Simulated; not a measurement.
**MnO under changes of volume**

One of the cells (10.999 Å³/atom); the others are scaled copies at fixed shape and fractional positions:

```
Mn O
1.0
     0.00000    2.22391    2.22391
     2.22391    0.00000    2.22391
     2.22391    2.22391    0.00000
Mn O
1 1
Direct
  0.00000 0.00000 0.00000
  0.50000 0.50000 0.50000
```

The cell is a database's computed one.

| Quantity | Value |
| --- | --- |
| Program | unnamed code |
| Functional | r2SCAN |
| Potentials or basis | all-electron LAPW, scalar-relativistic |
| Cutoff | 324 eV (chosen from the basis error) |
| Basis error allowed | 0.001 eV/atom |
| k mesh | 10 × 10 × 10 |
| Occupations | fermi-dirac, width 0.05 eV |
| Spin | collinear spin, ferromagnetic start |
| Starting moments | [4.0, 0.0] μB |

| volume (Å³/atom) | energy over the lowest point (meV/atom) | pressure (GPa) | moment (μB per cell) |
| --- | --- | --- | --- |
| 10.339 | 22.89 | 11.1 | 4.97 |
| 10.559 | 10.06 | 7.2 | 4.99 |
| 10.779 | ? | ? | ? |
| 10.999 | 0.00 | 0.1 | 5.00 |
| 11.219 | 2.02 | -3.1 | 5.00 |
| 11.439 | 8.22 | -5.9 | 5.00 |
| 11.659 | 18.14 | -8.5 | 5.00 |

Task: What does the run at 10.779 Å³/atom give?

Result: Energy over the lowest point 2.56 meV/atom; pressure 3.5 GPa; moment 4.99 μB per cell.

Worked out: A Birch-Murnaghan fit of order 3 (a polynomial in V^(-2/3)) to the other rows has its minimum at 11.01 Å³/atom with B0 = V·E''(V) = 164 GPa and B' = 3.3. It gives 2.56 meV/atom at 10.779 Å³/atom, against the run's 2.56, and -dE/dV = 3.6 GPa, against 3.5. A parabola through the other rows of the moment, of slope 0.0331 μB per Å³/atom there, gives 4.99 μB, against the run's 4.99.

Energies are extrapolated to zero smearing.

Caveats: a cell with one magnetic atom can't hold antiferromagnetic order, which such compounds often take.

Run times: 7 timed runs behind this (r2SCAN single point; inputs of 2 atoms) needed 29 to 33 s of wall time each (median 32 s), on 2 threads of Arm Neoverse N1. Launch command: `dft run input.yaml --threads 2 --pin off --max-ram 6144MiB --backend cpu --events-out ev --progress --plain --runs-dir out`. The hosts were shared, and the program was a development build.
